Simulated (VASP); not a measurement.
Runs of VASP 6.6.1 on TiAu. Symmetry: Pm-3m, No. 221, cubic system. The conventional cell has a = 3.279 Å, b = 3.279 Å, c = 3.279 Å, α = 90.00°, β = 90.00°, γ = 90.00°. Ti (site symmetry m-3m) has 8 Au at 2.84 Å as nearest neighbours. Au (site symmetry m-3m) is surrounded by 8 Ti at 2.84 Å. Measurements of this composition are mostly on another form, of space group No. 51.

```tsv
task	level	potentials or basis	cell	k mesh for the DOS	occupations for the DOS	gap on the mesh (eV)	pressure (GPa)	moment (μB)
electric field gradients	PBEsol	VASP PAW PBE potentials, release 64 (Ti_sv, Au)	volume scaled by 0.95, crystal datasets	-	-	none	-0.7	0.42
single point	LDA	VASP PAW LDA potentials, release 64 (Ti_sv, Au)	functional lda, volume scaled by 0.96	-	-	none	-6.4	0.20
density of states	PBEsol	VASP PAW PBE potentials, release 64 (Ti_sv, Au)	as given	15 × 15 × 15	tetrahedron	-	-	(a)
electric field gradients	PBEsol	VASP PAW PBE potentials, release 64 (Ti_sv, Au)	volume scaled by 1.05, PAW files	-	-	none	(c)	1.11
electric field gradients	LDA	VASP PAW LDA potentials, release 64 (Ti_sv, Au)	as given	-	-	none	-11.5	(b)
```

Alike in all rows: spin collinear, typed start; k mesh 10 × 10 × 10; cutoff (eV) 520; smearing fermi-dirac 0.03 eV.

Question: Fill in the values left out.

Answer: (a) 1.03; (b) 0.29; (c) -11.8.

Caveats: the PAW data sets were made with another functional, which shifts forces and pressure a little (some runs); tetrahedron occupations give inexact forces and stress in metals (some runs).

A k mesh can miss the band edges, and the runs leave out spin-orbit coupling on Au.

A gap of «none» marks a metal or a gap under the smearing width.

Cost: 5 timed runs behind this (inputs of 2 atoms) needed 32 to 56 s of wall time each (median 45 s), on one MPI rank of Intel Xeon 6975P-C (Granite Rapids) or Intel Xeon Platinum 8259CL (Skylake/Cascade Lake). For example: LDA single point, 45 s. Launch command: `mpirun -np 1 vasp_std > vasp.out`. The hosts were shared with other jobs.
